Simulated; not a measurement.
## Charge transition levels of the P interstitial in BPO$_{4}$, term by term

Computed with DFT PBE, scalar-relativistic, plane waves, PAW. (420 eV cutoff, 2×2×2 k-mesh, Gaussian smearing of 0.01 eV, collinear spin in charge 0, +2 alone)

Host crystal, relaxed:

```
B P O
1.0
    -2.21777    2.21777    3.35386
     2.21777   -2.21777    3.35386
     2.21777    2.21777   -3.35386
B P O
1 1 4
Cartesian
  2.2178 0.0000 1.6769
  0.0000 0.0000 0.0000
  1.1482 0.5881 0.8515
  0.5881 3.2874 -0.8515
  1.0696 1.6297 4.2054
  1.6297 -1.0696 2.5023
```

The P interstitial was set at (0.500, 0.500, 0.000) of the host cell, in a supercell of 48 sites (528 Å³), relaxed at fixed cell in each charge q. The host's Kohn–Sham gap is 7.26 eV and its static dielectric constant 5.0 (mean). For each charge: the supercell's free energy over the neutral one with q electrons exchanged at the valence band top, F(q) − F(0) + qE_v; the image-charge term; and the term that aligns the potential far from the defect with the host's.

```json
{"q": "+3", "F(q) − F(0) + qE_v (eV)": "-12.328", "image charge (eV)": "4.644", "alignment (eV)": "0.437"}
{"q": "+2", "F(q) − F(0) + qE_v (eV)": "-9.175", "image charge (eV)": "2.064", "alignment (eV)": "0.510"}
{"q": "+1", "F(q) − F(0) + qE_v (eV)": "-4.436", "image charge (eV)": "0.516", "alignment (eV)": "0.329"}
{"q": "0", "F(q) − F(0) + qE_v (eV)": "0.000", "image charge (eV)": "0.000", "alignment (eV)": "0.000"}
```

**Question.** Add the terms and find the levels between neighbouring charges, ε(q/q′) = [A(q′) − A(q)]/(q − q′), with and without the two corrections.

**Answer.** A(q): -7.246 eV for +3, -6.600 eV for +2, -3.592 eV for +1, 0.000 eV for 0.
| level | corrected (eV over E_v) | uncorrected (eV) |
| --- | --- | --- |
| (+3/+2) | 0.65 | 3.15 |
| (+2/+1) | 3.01 | 4.74 |
| (+1/0) | 3.59 | 4.44 |

As a check, a point charge in a simple cubic cell of this volume has q²αe²/(2εL) = 0.506 q² eV (e² = 14.40 eV Å, α = 2.837, L = 8.08 Å); the shape of the real cell and the anisotropy of ε can change it somewhat. The term grows as q², so it pushes donor levels down and acceptor levels up. The program doubts the alignment for q = +3, +2, +1, so levels beside it are uncertain by about that term.

**Question.** Which of these charges is lowest with the Fermi level at the valence band top, at mid-gap and at the conduction band bottom?

**Answer.** The line A(q) + qE_F that lies lowest gives the charge: +3 at E_F = 0.00 eV, 0 at E_F = 3.63 eV, 0 at E_F = 7.26 eV. Charges beyond those computed could lie lower near the band edges.

**Question.** The neutral defect forms at 7.64 eV with atoms taken from and returned to the elements. What are the formation energies at those three Fermi levels, and what share of sites would hold the defect at 1200 K with E_F at mid-gap, if the host still stood at that temperature?

**Answer.** E_f = E_f(0) + A(q) + qE_F = 0.39, 7.64, 7.64 eV. In the dilute limit the share is exp(−E_f/k_BT) = exp(−7.636/0.1034) = 8.5×10⁻³³, leaving out degeneracy and vibrational entropy. This is the P-rich limit; a poorer supply of P, or a competing compound of it, raises E_f. The small cell and the narrow Kohn–Sham gap leave errors of tenths of an eV or more, which change the share by orders of magnitude.

Time and hardware: 8 of the runs behind this (inputs of 2 to 49 atoms) needed 0.82 s to 3.3 min of wall time each (median 65 s), on 1 to 8 threads of Arm Neoverse V1 or Intel Xeon 6975P-C (Granite Rapids), where recorded. Among them: PBE single point (48 atoms), 5 s on 4 threads; PBE relaxation (4 runs, 49 atoms), 91 s to 3.3 min each on 4 threads. Launch command of the longest: `dft run input.yaml --threads 4 --pin off --max-ram 6144MiB --backend cpu --events-out ev --progress --plain --runs-dir out`. Each time covers all that its run computed. Some machines were shared, so the times are rough. The program was a development build.
